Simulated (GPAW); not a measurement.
Runs of GPAW 26.7.0 on ZnNi. The structure is cubic, space group Pm-3m (No. 221). Conventional cell: a = 2.908 Å, b = 2.908 Å, c = 2.908 Å, α = 90.00°, β = 90.00°, γ = 90.00°. Around Zn (site symmetry m-3m) lie 8 Ni at 2.52 Å. Around Ni (site symmetry m-3m) lie 8 Zn at 2.52 Å. 

```tsv
task	level	potentials or basis	cell	cutoff (eV)	maxiter	data set	convergence	supercell	supercell k mesh	other keys	gap on the mesh (eV)	pressure (GPa)	moment (μB)
hyperfine couplings	LDA	the program's PAW data sets (release 1.2.1) made for this functional, pw	as given	600	150	-	-	-	-	-	none	-15.6	0.00
single point	PBE	GPAW PAW data sets (gpaw-data 1.2.1), pw	as given	600	150	-	-	-	-	-	none	-2.3	(b)
hyperfine couplings	PBE	GPAW PAW data sets (gpaw-data 1.2.1), newer versions, pw	as given	600	150	Ni v3	-	-	-	-	none	(a)	0.07
phonons	PBE+D3(BJ)	GPAW PAW data sets (gpaw-data 1.2.1), newer versions, pw	atoms relaxed	510	80	Ni v3	density=1e-06 eigenstates=1e-09	1 × 1 × 1	9 × 9 × 9	several, not listed	none	-10.3	0.07
hyperfine couplings	PBEsol	PAW data sets generated in the run's folder for this functional, pw	as given	600	150	-	-	-	-	-	none	-9.5	0.00
```

Alike in all rows: spin collinear, ferromagnetic start; k mesh 9 × 9 × 9; smearing fermi-dirac 0.05 eV.

Question: Fill in the values left out.

Answer: (a) -2.7; (b) 0.08.

Caveats: the dipolar part lacks the spin inside other atoms' spheres (some runs); the stock nickel data set gives pressures a few GPa off other programs (some runs); so large a pressure means that the cell lies far from this level's equilibrium, or that cutoff or potentials fall short (some runs); the cell is more than 3 GPa from zero pressure, which shifts response properties (some runs); the cutoff is short for stress and forces, so pressures can be off by a GPa or more (some runs); pairwise dispersion overbinds metals, which lowers pressure and volume (some runs).

A gap of «none» marks a metal or a gap under the smearing width.

The runs don't all hold the same shells in valence.

Cost: 5 timed runs behind this took 19 to 74 s of wall time each (median 28 s), on one thread of AMD EPYC 9B45 (Zen 5) or Intel Xeon Platinum 8375C (Ice Lake). Of these: PBE single point (2 atoms), 52 s; PBE+D3(BJ) phonon run, 74 s. This isn't a like-for-like benchmark. The hosts were shared, so the times are rough.
